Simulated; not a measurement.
ScHO2: input, output and frames of a trajectory

These are results of DFT PBEsol, scalar-relativistic, plane waves, PAW, not measurements. Cutoff 420 eV, shifted (0.5, 0.5, 0.5 steps) 2×2×2 k-points, Fermi–Dirac smearing of 0.02 eV. The mesh is coarse. No spin polarisation.

16 atoms, starting at 1.00 times the perfect crystal's volume (space group Cmc2_1, the cell as given, not relaxed at this level); Langevin thermostat at 200 K (friction 0.005 fs⁻¹), fixed cell; 30 steps of 2 fs. The run is short and not equilibrated. The time step is too long for these atoms, so the motion is inaccurate.

The run converged.

It took 73 s on 4 threads of Arm Neoverse N1, on a shared host, peak memory 0.56 GiB.

Command:
```bash
dft run input.yaml --threads 4 --pin off --max-ram 5120MiB --backend cpu --events-out ev --progress --plain --runs-dir out
```

Input:
```yaml
crystal:
  lattice:
    - [3.25713702, 0.0, -4.03634474]
    - [3.25713702, 0.0, 4.03634474]
    - [-1.62856851, -6.45357057, 0.0]
  atoms:
    - { symbol: Sc, position: [0.787317265, 0.537039735, 0.648714] }
    - { symbol: Sc, position: [0.287317265, 0.037039735, 0.648714] }
    - { symbol: Sc, position: [0.212960265, 0.462682735, 0.351286] }
    - { symbol: Sc, position: [0.712960265, 0.962682735, 0.351286] }
    - { symbol: H, position: [0.20847649, 0.7754454, 0.96784378] }
    - { symbol: H, position: [0.70847649, 0.2754454, 0.96784378] }
    - { symbol: H, position: [0.9745546, 0.04152351, 0.03215622] }
    - { symbol: H, position: [0.4745546, 0.54152351, 0.03215622] }
    - { symbol: O, position: [0.98288885, 0.73200983, 0.42979736] }
    - { symbol: O, position: [0.48288885, 0.23200983, 0.42979736] }
    - { symbol: O, position: [0.01799017, 0.26711115, 0.57020264] }
    - { symbol: O, position: [0.51799017, 0.76711115, 0.57020264] }
    - { symbol: O, position: [0.09297233, 0.83776098, 0.86146662] }
    - { symbol: O, position: [0.59297233, 0.33776098, 0.86146662] }
    - { symbol: O, position: [0.91223902, 0.15702767, 0.13853338] }
    - { symbol: O, position: [0.41223902, 0.65702767, 0.13853338] }
basis:
  ecutwfc: 420
kpoints:
  mp_grid: { grid: [2, 2, 2], shift: [0.5, 0.5, 0.5] }
hamiltonian:
  xc: pbesol
scf:
  occupations: { method: fermi_dirac, width: 0.02 }
  lower_state_search: "off"
  convergence: { dr2_threshold: 1.0e-07 }
output:
  forces: true
  stress: true
md:
  timestep: 2.0
  n_steps: 30
  ensemble: nvt_langevin
  temperature: 200.0
  initial_velocities: maxwell_boltzmann
  seed: 40175
  friction: 0.005
```

Output (its end):
```
...
md step    30: t =    60.00 fs T =   125.6 K  F+E_penalty+E_count = -13017.11735675 eV  E_kin = 0.259756 eV  P_inst = -2.5959 GPa (8 SCF iters)
SCF converged after 8 iterations
Free energy (F): -13017.117357 eV
Harris-Foulkes:  -13017.117357 eV  (|F-HF|=2.98e-8)
Internal energy: -13017.117357 eV  (E = F + TS)
E sigma→0 (E₀):  -13017.117357 eV
Fermi energy:    7.396824 eV
--- Per-component energies (eV) ---
  E_band       = -852.926767
  E_kinetic    = 2507.239455
  E_local      = -7577.118842  (includes V_loc(G=0)·N_el)
  E_nonlocal   = 709.520026
  E_hartree    = 2784.320308
  E_xc         = -1038.790081
  E_vxc        = -1317.750694  (∫ρ·V_xc dr)
  E_paw        = -4944.084501  (= ΣΔE_a)
  E_vpaw       = -743.471579  (= ΣTr[D̂ρ^β])
  E_aug_tail   = 0.015529  (compensation charges beyond the density's cutoff)
  E_ewald      = -5459.017653
  E_core_change = 0.798403  (= ΣΔE_core)
  E_smearing   = -0.000000  (= −TS)
  E_closure    = 0.000000  (closes the sum)
  Σ components = -13017.117357   (vs F -13017.117357, Δ=0.00e0)
--- Forces (eV/Å), atoms counted from 1 ---
  atom   1  Sc    -0.20957007     0.47824817     0.90938411
  atom   2  Sc     0.08576190     0.30082943    -0.45485615
  atom   3  Sc     0.07640535    -0.22949989     0.15490396
  atom   4  Sc    -0.52162303     0.33459777     0.20447720
  atom   5  H      0.10218357     0.42046189     0.15397750
  atom   6  H      0.11485536     0.30396171    -0.16173747
  atom   7  H     -0.35927887    -0.35679410     0.36760631
  atom   8  H     -0.02930663    -1.25787474     0.50623790
  atom   9  O      0.11186532    -0.30545788    -0.35406049
  atom  10  O     -0.21654026     0.11028076     0.30566694
  atom  11  O      0.56982723    -0.32052104    -0.87498503
  atom  12  O      0.30417214    -0.39218968     0.10039397
  atom  13  O      0.00216319    -0.59739745    -0.56656507
  atom  14  O     -0.12091614    -0.10214484     0.28381471
  atom  15  O      0.25350983     0.43057487    -0.10403252
  atom  16  O     -0.16350706     1.18290911    -0.47026292
  max |Σ_I F_I| component: 3.70e-5 eV/Å
--- Stress (GPa, compression-positive) ---
       -1.745135      -0.973530       0.053173
       -0.973530      -2.626722       0.519950
        0.053173       0.519949      -3.906314
  P = ⅓ Tr σ = -2.7594 GPa (-27.594 kbar)
--- MD trajectory: 30 steps, t = 0.0 → 60.0 fs ---
  final state: T = 125.6 K   F+E_penalty+E_count = -13017.11735675 eV   E_kin = 0.259756 eV
```

Frames along the run (Å, eV/Å; dE is the potential energy from the first frame):

```xyz
16
Lattice="3.257 0.000 -4.036 3.257 0.000 4.036 -1.629 -6.454 0.000" Properties=species:S:1:pos:R:3:forces:R:3 pbc="T T T" time_fs=0.00 dE_eV=0.0000 T_K=188
Sc    3.257   -4.187   -1.010    0.000    0.155    0.004
Sc    0.000   -4.187   -1.010    0.000    0.155    0.004
Sc    1.629   -2.267    1.008    0.000   -0.155    0.004
Sc    4.886   -2.267    1.008    0.000   -0.155    0.004
H     1.629   -6.246    2.288    0.000   -0.361   -0.399
H     1.629   -6.246   -1.748    0.000   -0.361   -0.399
H     3.257   -0.208   -3.766    0.000    0.361   -0.399
H     3.257   -0.208    0.270    0.000    0.361   -0.399
O     4.886   -2.774   -1.013    0.000   -0.137   -0.011
O     1.629   -2.774   -1.013    0.000   -0.137   -0.011
O     0.000   -3.680    1.006    0.000    0.137   -0.011
O     3.257   -3.680    1.006    0.000    0.137   -0.011
O     1.629   -5.560    3.006    0.000    0.443    0.406
O     1.629   -5.560   -1.030    0.000    0.443    0.406
O     3.257   -0.894   -3.048    0.000   -0.443    0.406
O     3.257   -0.894    0.988    0.000   -0.443    0.406
16
Lattice="3.257 0.000 -4.036 3.257 0.000 4.036 -1.629 -6.454 0.000" Properties=species:S:1:pos:R:3:forces:R:3 pbc="T T T" time_fs=4.00 dE_eV=0.0618 T_K=180
Sc    3.265   -4.187   -1.006   -0.075   -0.002   -0.197
Sc   -0.001   -4.175   -1.009   -0.001   -0.041    0.035
Sc    1.632   -2.267    1.011   -0.151    0.055   -0.163
Sc    4.877   -2.276    1.009    0.212    0.017    0.008
H     1.640   -6.304    2.295   -0.018    0.167    0.034
H     1.618   -6.266   -1.745   -0.006   -0.160   -0.158
H     3.193   -0.105   -3.708    0.235   -0.930    0.169
H     3.272   -0.176    0.279   -0.044    0.080   -0.157
O     4.875   -2.766   -1.021    0.146   -0.251    0.010
O     1.632   -2.753   -1.016   -0.037   -0.342    0.103
O     0.005   -3.698    1.011   -0.004    0.292   -0.164
O     3.279   -3.694    0.994   -0.209    0.279    0.171
O     1.625   -5.575    3.003    0.000    0.228    0.171
O     1.614   -5.555   -1.041    0.079    0.261    0.260
O     3.245   -0.913   -3.060   -0.049    0.738   -0.278
O     3.273   -0.871    1.003   -0.077   -0.391    0.157
16
Lattice="3.257 0.000 -4.036 3.257 0.000 4.036 -1.629 -6.454 0.000" Properties=species:S:1:pos:R:3:forces:R:3 pbc="T T T" time_fs=10.00 dE_eV=0.1935 T_K=109
Sc    3.276   -4.187   -1.002   -0.103   -0.322   -0.442
Sc   -0.006   -4.160   -1.005   -0.045   -0.389    0.073
Sc    1.642   -2.268    1.011   -0.276    0.223   -0.280
Sc    4.863   -2.289    1.011    0.358    0.198    0.016
H     1.649   -6.337    2.317   -0.031    0.254   -0.036
H     1.602   -6.284   -1.739   -0.013    0.116    0.066
H     3.158   -0.132   -3.646    0.193    0.462   -0.963
H     3.281   -0.125    0.283   -0.062   -0.531    0.414
O     4.861   -2.765   -1.035    0.338   -0.248    0.108
O     1.633   -2.728   -1.014   -0.071   -0.515    0.124
O     0.011   -3.720    1.016   -0.037    0.519   -0.326
O     3.305   -3.710    0.979   -0.447    0.471    0.447
O     1.619   -5.588    3.005    0.049    0.639    0.211
O     1.596   -5.550   -1.049    0.154    0.015    0.146
O     3.229   -0.931   -3.083    0.143   -0.730    0.991
O     3.289   -0.842    1.026   -0.148   -0.163   -0.548
16
Lattice="3.257 0.000 -4.036 3.257 0.000 4.036 -1.629 -6.454 0.000" Properties=species:S:1:pos:R:3:forces:R:3 pbc="T T T" time_fs=16.00 dE_eV=0.2141 T_K=114
Sc    3.288   -4.190   -1.004   -0.426   -0.348   -0.511
Sc   -0.013   -4.149   -1.001    0.169   -0.439    0.131
Sc    1.653   -2.266    1.007   -0.532    0.252   -0.282
Sc    4.848   -2.297    1.012    0.679    0.346    0.035
H     1.648   -6.303    2.294   -0.028    0.209    0.073
H     1.570   -6.293   -1.756    0.026    0.552    0.398
H     3.215   -0.164   -3.760    0.077   -0.658    0.200
H     3.269   -0.090    0.301   -0.001   -0.829    0.512
O     4.853   -2.779   -1.047    0.420   -0.127    0.238
O     1.632   -2.718   -1.009   -0.088   -0.539    0.057
O     0.011   -3.732    1.020   -0.055    0.520   -0.401
O     3.317   -3.717    0.971   -0.558    0.522    0.554
O     1.612   -5.584    3.024    0.154    0.294    0.100
O     1.576   -5.545   -1.051    0.188   -0.457   -0.196
O     3.224   -0.950   -3.087    0.214    0.590   -0.119
O     3.295   -0.826    1.045   -0.239    0.112   -0.790
16
Lattice="3.257 0.000 -4.036 3.257 0.000 4.036 -1.629 -6.454 0.000" Properties=species:S:1:pos:R:3:forces:R:3 pbc="T T T" time_fs=20.00 dE_eV=0.2514 T_K=95
Sc    3.295   -4.194   -1.009   -0.484   -0.349   -0.453
Sc   -0.017   -4.145   -0.998    0.152   -0.474    0.151
Sc    1.661   -2.263    1.004   -0.586    0.164   -0.200
Sc    4.841   -2.302    1.013    0.761    0.360    0.062
H     1.643   -6.270    2.268   -0.023    0.382    0.383
H     1.552   -6.271   -1.760    0.058    0.287    0.123
H     3.268   -0.275   -3.826   -0.121    0.231   -0.034
H     3.244   -0.077    0.278    0.131   -1.151    0.853
O     4.854   -2.788   -1.051    0.399    0.008    0.264
O     1.630   -2.718   -1.003   -0.065   -0.469   -0.039
O     0.008   -3.740    1.017   -0.047    0.529   -0.329
O     3.321   -3.720    0.970   -0.594    0.551    0.542
O     1.610   -5.574    3.042    0.244   -0.110   -0.464
O     1.566   -5.546   -1.050    0.197   -0.291    0.116
O     3.224   -0.955   -3.086    0.335   -0.188    0.244
O     3.295   -0.820    1.054   -0.357    0.518   -1.217
16
Lattice="3.257 0.000 -4.036 3.257 0.000 4.036 -1.629 -6.454 0.000" Properties=species:S:1:pos:R:3:forces:R:3 pbc="T T T" time_fs=24.00 dE_eV=0.3558 T_K=69
Sc    3.301   -4.201   -1.014   -0.820   -0.283   -0.366
Sc   -0.019   -4.142   -0.999    0.427   -0.575    0.217
Sc    1.667   -2.259    0.998   -0.782    0.027   -0.104
Sc    4.836   -2.306    1.012    0.963    0.307    0.123
H     1.620   -6.184    2.285    0.077   -0.655   -0.671
H     1.543   -6.220   -1.762    0.050   -0.619   -0.735
H     3.291   -0.359   -3.897   -0.208    0.263    0.418
H     3.238   -0.192    0.346   -0.055    1.842   -2.196
O     4.855   -2.799   -1.054    0.341    0.152    0.254
O     1.626   -2.720   -0.999   -0.028   -0.369   -0.122
O     0.000   -3.745    1.010   -0.016    0.533   -0.172
O     3.321   -3.716    0.974   -0.606    0.552    0.399
O     1.611   -5.568    3.055    0.192    0.724    0.506
O     1.560   -5.549   -1.051    0.222    0.939    0.751
O     3.225   -0.960   -3.085    0.376   -0.239   -0.211
O     3.291   -0.813    1.053   -0.134   -2.597    1.908
16
Lattice="3.257 0.000 -4.036 3.257 0.000 4.036 -1.629 -6.454 0.000" Properties=species:S:1:pos:R:3:forces:R:3 pbc="T T T" time_fs=30.00 dE_eV=0.3666 T_K=69
Sc    3.305   -4.211   -1.026   -0.724    0.013   -0.181
Sc   -0.024   -4.138   -0.998    0.312   -0.447    0.168
Sc    1.673   -2.251    0.993   -0.604   -0.016   -0.060
Sc    4.832   -2.314    1.010    0.789    0.356    0.193
H     1.620   -6.154    2.225    0.101    0.104    0.667
H     1.551   -6.206   -1.843    0.025    0.397    0.606
H     3.256   -0.404   -3.916   -0.053    0.519    0.166
H     3.225   -0.145    0.195    0.156   -0.988    1.322
O     4.857   -2.814   -1.058    0.169    0.309    0.276
O     1.618   -2.725   -0.993    0.081   -0.340   -0.249
O    -0.013   -3.744    0.996    0.002    0.418    0.156
O     3.310   -3.697    0.985   -0.541    0.274    0.088
O     1.622   -5.554    3.078    0.043   -0.396   -1.057
O     1.552   -5.548   -1.048    0.357   -0.735   -0.426
O     3.231   -0.967   -3.086    0.185   -0.192    0.112
O     3.278   -0.824    1.061   -0.297    0.727   -1.782
16
Lattice="3.257 0.000 -4.036 3.257 0.000 4.036 -1.629 -6.454 0.000" Properties=species:S:1:pos:R:3:forces:R:3 pbc="T T T" time_fs=36.00 dE_eV=0.3144 T_K=96
Sc    3.302   -4.221   -1.038   -1.059    0.302    0.021
Sc   -0.031   -4.140   -0.995    0.754   -0.326    0.092
Sc    1.672   -2.248    0.990   -0.761   -0.118   -0.104
Sc    4.835   -2.319    1.006    0.846    0.307    0.295
H     1.658   -6.123    2.287    0.027   -0.674   -0.407
H     1.584   -6.175   -1.845   -0.095   -0.010    0.362
H     3.200   -0.290   -3.842    0.159   -0.045    0.218
H     3.228   -0.282    0.284   -0.052    1.856   -2.220
O     4.864   -2.817   -1.056   -0.076    0.284    0.289
O     1.607   -2.734   -0.991    0.227   -0.299   -0.291
O    -0.023   -3.734    0.992    0.023    0.321    0.368
O     3.288   -3.669    1.001   -0.392    0.014   -0.268
O     1.635   -5.543    3.092   -0.110    0.203    0.091
O     1.550   -5.549   -1.053    0.474    0.042   -0.375
O     3.236   -0.973   -3.096   -0.023    0.230   -0.080
O     3.265   -0.833    1.048    0.057   -2.087    2.009
16
Lattice="3.257 0.000 -4.036 3.257 0.000 4.036 -1.629 -6.454 0.000" Properties=species:S:1:pos:R:3:forces:R:3 pbc="T T T" time_fs=40.00 dE_eV=0.2766 T_K=112
Sc    3.296   -4.227   -1.045   -0.775    0.548    0.132
Sc   -0.033   -4.143   -0.992    0.530   -0.045   -0.002
Sc    1.670   -2.247    0.990   -0.561   -0.069   -0.109
Sc    4.841   -2.320    1.004    0.549    0.368    0.259
H     1.692   -6.198    2.300   -0.145    0.206    0.521
H     1.597   -6.212   -1.842   -0.142    0.296    0.651
H     3.183   -0.204   -3.756    0.207   -0.310   -0.077
H     3.218   -0.210    0.167    0.127   -0.757    1.497
O     4.867   -2.812   -1.051   -0.163    0.135    0.283
O     1.601   -2.744   -0.998    0.263   -0.341   -0.191
O    -0.029   -3.722    1.000    0.062    0.174    0.272
O     3.267   -3.651    1.010   -0.229   -0.247   -0.409
O     1.639   -5.540    3.101   -0.066   -0.646   -0.882
O     1.553   -5.547   -1.059    0.503   -0.760   -0.469
O     3.237   -0.978   -3.103   -0.082    0.551    0.196
O     3.262   -0.851    1.045   -0.079    0.899   -1.672
16
Lattice="3.257 0.000 -4.036 3.257 0.000 4.036 -1.629 -6.454 0.000" Properties=species:S:1:pos:R:3:forces:R:3 pbc="T T T" time_fs=44.00 dE_eV=0.1884 T_K=128
Sc    3.289   -4.230   -1.052   -0.760    0.590    0.262
Sc   -0.035   -4.147   -0.991    0.553    0.016   -0.071
Sc    1.667   -2.246    0.990   -0.553   -0.143   -0.111
Sc    4.848   -2.321    1.000    0.424    0.332    0.264
H     1.700   -6.249    2.386   -0.123   -0.052   -0.125
H     1.592   -6.236   -1.758   -0.059   -0.764   -0.693
H     3.192   -0.169   -3.678    0.118    0.228   -0.589
H     3.223   -0.229    0.241    0.074    0.119    0.224
O     4.869   -2.805   -1.044   -0.199    0.009    0.226
O     1.600   -2.759   -1.004    0.228   -0.291   -0.064
O    -0.038   -3.707    1.012    0.149    0.093    0.066
O     3.245   -3.637    1.016   -0.054   -0.334   -0.457
O     1.639   -5.543    3.102   -0.086   -0.105   -0.231
O     1.560   -5.549   -1.067    0.355    0.636    0.801
O     3.237   -0.976   -3.110   -0.041   -0.206    0.724
O     3.264   -0.858    1.032   -0.027   -0.129   -0.227
16
Lattice="3.257 0.000 -4.036 3.257 0.000 4.036 -1.629 -6.454 0.000" Properties=species:S:1:pos:R:3:forces:R:3 pbc="T T T" time_fs=50.00 dE_eV=0.2255 T_K=122
Sc    3.273   -4.233   -1.062   -0.600    0.664    0.501
Sc   -0.033   -4.158   -0.990    0.407    0.220   -0.240
Sc    1.656   -2.247    0.988   -0.279   -0.134   -0.066
Sc    4.860   -2.321    0.993    0.005    0.387    0.244
H     1.666   -6.340    2.452   -0.055    0.643    0.029
H     1.564   -6.352   -1.697    0.004    0.441    0.001
H     3.233   -0.133   -3.696    0.008   -0.589    0.120
H     3.255   -0.125    0.262   -0.006   -1.023    1.061
O     4.866   -2.798   -1.031   -0.111   -0.167    0.071
O     1.602   -2.787   -1.015    0.079   -0.227    0.106
O    -0.048   -3.686    1.033    0.296   -0.095   -0.388
O     3.218   -3.626    1.014    0.146   -0.480   -0.317
O     1.634   -5.547    3.103   -0.050   -0.775   -0.448
O     1.572   -5.555   -1.070    0.215   -0.576    0.106
O     3.237   -0.970   -3.109   -0.024    0.716    0.179
O     3.263   -0.872    1.017   -0.035    0.996   -0.958
16
Lattice="3.257 0.000 -4.036 3.257 0.000 4.036 -1.629 -6.454 0.000" Properties=species:S:1:pos:R:3:forces:R:3 pbc="T T T" time_fs=56.00 dE_eV=0.2787 T_K=106
Sc    3.252   -4.233   -1.070   -0.520    0.437    0.809
Sc   -0.029   -4.170   -0.990    0.359    0.155   -0.367
Sc    1.642   -2.252    0.985   -0.118   -0.288    0.073
Sc    4.871   -2.315    0.985   -0.282    0.268    0.246
H     1.625   -6.314    2.474    0.055   -0.383   -0.700
H     1.538   -6.392   -1.646    0.108    0.391   -0.172
H     3.296   -0.185   -3.723   -0.192    0.390   -0.265
H     3.278   -0.159    0.399    0.019    1.948   -1.786
O     4.857   -2.792   -1.013    0.040   -0.221   -0.205
O     1.606   -2.821   -1.023   -0.128    0.018    0.228
O    -0.058   -3.668    1.049    0.464   -0.160   -0.807
O     3.194   -3.631    1.002    0.268   -0.349   -0.026
O     1.629   -5.558    3.103   -0.009    0.351    0.269
O     1.589   -5.572   -1.069   -0.036   -0.008    0.142
O     3.229   -0.953   -3.099    0.115   -0.400    0.627
O     3.263   -0.880    1.004   -0.143   -2.148    1.933
16
Lattice="3.257 0.000 -4.036 3.257 0.000 4.036 -1.629 -6.454 0.000" Properties=species:S:1:pos:R:3:forces:R:3 pbc="T T T" time_fs=60.00 dE_eV=0.2307 T_K=126
Sc    3.237   -4.230   -1.072   -0.210    0.478    0.909
Sc   -0.024   -4.181   -0.992    0.086    0.301   -0.455
Sc    1.632   -2.256    0.982    0.076   -0.230    0.155
Sc    4.879   -2.310    0.980   -0.522    0.335    0.204
H     1.607   -6.313    2.407    0.102    0.420    0.154
H     1.544   -6.386   -1.672    0.115    0.304   -0.162
H     3.317   -0.178   -3.762   -0.359   -0.357    0.368
H     3.274   -0.071    0.355   -0.029   -1.258    0.506
O     4.850   -2.787   -1.006    0.112   -0.305   -0.354
O     1.606   -2.842   -1.031   -0.217    0.110    0.306
O    -0.066   -3.661    1.048    0.570   -0.321   -0.875
O     3.182   -3.640    0.995    0.304   -0.392    0.100
O     1.624   -5.564    3.105    0.002   -0.597   -0.567
O     1.597   -5.586   -1.060   -0.121   -0.102    0.284
O     3.229   -0.945   -3.082    0.254    0.431   -0.104
O     3.264   -0.895    1.005   -0.164    1.183   -0.470
```